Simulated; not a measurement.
Varying the input for MnSe

All trials start from this input:

```yaml
crystal:
  lattice:
    - [0.0, 2.724, 2.724]
    - [2.724, 0.0, 2.724]
    - [2.724, 2.724, 0.0]
  atoms:
    - { symbol: Mn, position: [0.0, 0.0, 0.0], spin: 4.0 }
    - { symbol: Se, position: [0.5, 0.5, 0.5] }
basis:
  ecutwfc: 420
kpoints:
  mp_grid: { grid: [4, 4, 4] }
hamiltonian:
  xc: pbe
scf:
  occupations: { method: gaussian, width: 0.1 }
  lower_state_search: "off"
output:
  forces: true
  stress: true
  eigenvalues: true
  populations: true
magnetization:
  spin_polarized: true
```

Command:

```bash
dft run input.yaml --threads 1 --pin off --max-ram 1331MiB --backend cpu --events-out ev --progress --plain --runs-dir out
```

The run converges in 12 SCF iterations on 8 irreducible k-points: pressure -2.30 GPa, no gap, cell moment 4.63 μB.

The inputs are trials, many of them unsound on purpose. Their numbers show the effect of the settings and aren't properties of the material. Each trial's input is given as a difference from the reference's; energies are extrapolated to zero smearing where there is one, and pressure is positive in compression.

Trial 1:

```diff
 crystal:
   atoms:
-    - { symbol: Mn, position: [0.0, 0.0, 0.0], spin: 4.0 }
-    - { symbol: Se, position: [0.5, 0.5, 0.5] }
+    - { symbol: Mn, position: [0.0, 0.0, 0.0], spin: 4.64 }
+    - { symbol: Se, position: [0.5, 0.5, 0.5], spin: 0.11 }
+  symmetry: { time_reversal: false }
 kpoints:
-  mp_grid: { grid: [4, 4, 4] }
+  mp_grid: { grid: [1, 1, 1] }
 hamiltonian:
-  xc: pbe
+  xc: lda
 scf:
-  occupations: { method: gaussian, width: 0.1 }
+  occupations: { method: methfessel_paxton, width: 0.015 }
+  n_extra_bands: 1
+  eigensolver: { kind: davidson, full_accuracy: true }
+  max_iter: 65
+md:
+  n_steps: 4
+  timestep: 1.0
+  ensemble: nvt_langevin
```

The program refuses the input:

```text
  2. invalid value for `md.temperature`: is required — the nvt_* ensembles, npt_langevin and the maxwell_boltzmann velocity draw need a target temperature in K
```

Next try, with these keys changed back:

```diff
-md:
-  n_steps: 4
-  timestep: 1.0
-  ensemble: nvt_langevin
```

The program refuses the input:

```text
Error: inconsistent input (crystal.symmetry.time_reversal, crystal.symmetry.detect): time_reversal: false is refused where crystal.symmetry.detect is not typed false — with detection left on, false cannot take time reversal from the run: detection, or the section that takes its place, decides whether it is kept …
```

Next try, with these keys changed back:

```diff
 crystal:
-  symmetry: { time_reversal: false }
```

The program refuses the input:

```text
Error: inconsistent input (scf.n_extra_bands): n_bands = 17 cannot host the net starting moment |Σ_I m_I| = 4.7500 μB: with N_el = 31 the majority spin channel must hold (N_el + |M|)/2 = 17.8750 electrons at no more than one per band — at least 18 bands (17 bands cap the reachable moment at 2·n_bands − N_el = 3.0000 μB) …
```

Next try, with these keys changed back:

```diff
 scf:
-  n_extra_bands: 1
```

The run converges in 33 SCF iterations on 1 irreducible k-point: pressure 26.79 GPa, cell moment 5.00 μB. It warns that the state wasn't tested for a lower one.

Trial 2 (volume scaled):

```diff
 crystal:
   lattice:
-    - [0.0, 2.724, 2.724]
-    - [2.724, 0.0, 2.724]
-    - [2.724, 2.724, 0.0]
+    - [0.0, 2.5854083166, 2.5854083166]
+    - [2.5854083166, 0.0, 2.5854083166]
+    - [2.5854083166, 2.5854083166, 0.0]
   atoms:
-    - { symbol: Mn, position: [0.0, 0.0, 0.0], spin: 4.0 }
+    - { symbol: Mn, position: [0.0, 0.0, 0.0] }
 basis:
+  ecutrho_ratio: 2
 kpoints:
-  mp_grid: { grid: [4, 4, 4] }
+  mp_grid: { grid: [1, 3, 2] }
 scf:
-  occupations: { method: gaussian, width: 0.1 }
-  lower_state_search: "off"
+  occupations: { method: gaussian, width: 0.5 }
+  max_iter: 62
 output:
-  populations: true
 magnetization:
+  initial_magnetization: 0.0
+  spin_locking: { lock_magnetization: hard }
```

The run converges in 33 SCF iterations on 4 irreducible k-points: energy 1.38 eV per atom above the reference (the smearing is far too wide for the extrapolation to zero width), pressure -3.69 GPa, no gap, cell moment 0.00 μB. It warns that the density cutoff lies under the recommended one; that the state may be a saddle point, with a lower one beside it; that no starting moments were given; that the SCF threshold is loose for the stress; that the mesh lowers the symmetry.

Trial 3:

```diff
 crystal:
   atoms:
-    - { symbol: Mn, position: [0.0, 0.0, 0.0], spin: 4.0 }
-    - { symbol: Se, position: [0.5, 0.5, 0.5] }
+    - { symbol: Mn, position: [0.0, 0.0, 0.0], spin: 4.64 }
+    - { symbol: Se, position: [0.5, 0.5, 0.5], spin: 0.11 }
 hamiltonian:
-  xc: pbe
+  xc: revpbe
 scf:
-  occupations: { method: gaussian, width: 0.1 }
+  occupations: { method: tetrahedron_uncorrected }
```

The run converges in 14 SCF iterations on 8 irreducible k-points: pressure 2.94 GPa, no gap, cell moment 4.92 μB. It warns that the printed bands weren't solved further after the SCF.

Trial 4:

```diff
 crystal:
   atoms:
-    - { symbol: Mn, position: [0.0, 0.0, 0.0], spin: 4.0 }
-    - { symbol: Se, position: [0.5, 0.5, 0.5] }
+    - { symbol: Mn, position: [0.0, 0.0, 0.0], spin: 4.64 }
+    - { symbol: Se, position: [0.5, 0.5, 0.5], spin: 0.11 }
-basis:
-  ecutwfc: 420
+basis: {}
```

The run converges in 15 SCF iterations on 8 irreducible k-points: the reference's energy to 0.01 meV per atom, pressure -2.30 GPa, no gap, cell moment 4.63 μB.

Trial 5 (one atom moved):

```diff
 crystal:
   atoms:
-    - { symbol: Mn, position: [0.0, 0.0, 0.0], spin: 4.0 }
-    - { symbol: Se, position: [0.5, 0.5, 0.5] }
+    - { symbol: Mn, position: [0.0367107195, -0.0367107195, 0.0367107195], spin: 4.64 }
+    - { symbol: Se, position: [0.5, 0.5, 0.5], spin: 0.11 }
```

The run converges in 19 SCF iterations on 13 irreducible k-points: energy 28.2 meV per atom above the reference, pressure -0.83 GPa, largest force 0.633 eV/Å, no gap, cell moment 4.67 μB.

Trial 6:

```diff
 crystal:
   atoms:
-    - { symbol: Mn, position: [0.0, 0.0, 0.0], spin: 4.0 }
-    - { symbol: Se, position: [0.5, 0.5, 0.5] }
+    - { symbol: Mn, position: [0.0, 0.0, 0.0], spin: 4.64 }
+    - { symbol: Se, position: [0.5, 0.5, 0.5], spin: 0.11 }
 kpoints:
-  mp_grid: { grid: [4, 4, 4] }
+  mp_grid: { kspacing: 0.85 }
 scf:
+  max_iter: 80
+  convergence: { dr2_threshold: "1e-4 eV" }
 output:
-  forces: true
+  forces: false
```

The run converges in 14 SCF iterations on 4 irreducible k-points: energy 94.9 meV per atom above the reference, pressure -1.91 GPa, no gap, cell moment 4.56 μB. It warns that the state wasn't tested for a lower one; that the SCF threshold is loose for the stress.